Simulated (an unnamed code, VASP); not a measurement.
# BP: VASP beside the unnamed code

INCAR

```
ALGO     = Fast           # electronic algorithm
EDIFF    = 1E-6           # SCF threshold, eV
ENCUT    = 520            # plane-wave cutoff, eV
GGA      = PE             # functional
ISIF     = 2              # what is computed and relaxed
ISMEAR   = 0              # smearing method
LASPH    = T              # aspherical terms in the spheres
LCHARG   = F              # write CHGCAR
LREAL    = F              # projectors in reciprocal space
LWAVE    = F              # write WAVECAR
NBANDS   = 16             # bands
NELM     = 100            # most SCF steps
PREC     = Accurate       # precision mode
SIGMA    = 0.05           # smearing width, eV
```

The input KPOINTS:

```
k-points
0
Gamma
  12 12 6
```

POSCAR

```
BP
1.0
    3.2781742399      0.0000000000      0.0000000000
   -1.6390871200      2.8389821698      0.0000000000
    0.0000000000      0.0000000000      5.0040340958
B P
2 2
Direct
    0.6666666667      0.3333333333      0.5004073400
    0.3333333333      0.6666666667      0.0004073400
    0.6666666667      0.3333333333      0.8745926600
    0.3333333333      0.6666666667      0.3745926600
```

Input for the unnamed code:

```yaml
crystal:
  lattice:
    - [3.2781742399, 0.0, 0.0]
    - [-1.63908712, 2.8389821698, 0.0]
    - [0.0, 0.0, 5.0040340958]
  atoms:
    - { symbol: B, position: [0.6666666667, 0.3333333333, 0.50040734] }
    - { symbol: B, position: [0.3333333333, 0.6666666667, 0.00040734] }
    - { symbol: P, position: [0.6666666667, 0.3333333333, 0.87459266] }
    - { symbol: P, position: [0.3333333333, 0.6666666667, 0.37459266] }
basis:
  ecutwfc: 420
kpoints:
  mp_grid: { grid: [12, 12, 6] }
hamiltonian:
  xc: pbe
scf:
  occupations: { method: gaussian, width: 0.05 }
output:
  forces: true
  stress: true
  eigenvalues: true
```

Alike in both runs: task single point; functional PBE; k mesh 12 × 12 × 6; occupations gaussian, width 0.05 eV; no spin polarisation.

|  | VASP | unnamed code |
| --- | --- | --- |
| version | VASP 6.6.1 | unnamed code |
| potentials or method | VASP PAW PBE potentials, release 64 (B, P) | scalar-relativistic, plane waves, PAW |
| plane-wave cutoff (eV) | 520 | 420 |
| valence electrons in the cell | 16 | 16 |

The unnamed code gave:

| Quantity | Value |
| --- | --- |
| gap on the k mesh at the Fermi level (eV) | 0.53 |
| least direct gap on the mesh (eV) | 1.86 |
| pressure (GPa) | 3.7 |
| largest component of the traceless stress (GPa) | 28.11 |
| rms of the force components (eV/Å) | 0.539 |

**Question.** What did VASP give for the same quantities?

**Answer.** gap on the k mesh at the Fermi level (eV): 0.52; least direct gap on the mesh (eV): 1.86; pressure (GPa): 3.4; largest component of the traceless stress (GPa): 28.12; rms of the force components (eV/Å): 0.534.

Atom by atom the forces differ by 0.004 eV/Å (rms over components).

A k mesh can miss the band edges. A hybrid or GW would open this gap; PBE tends to underestimate it.
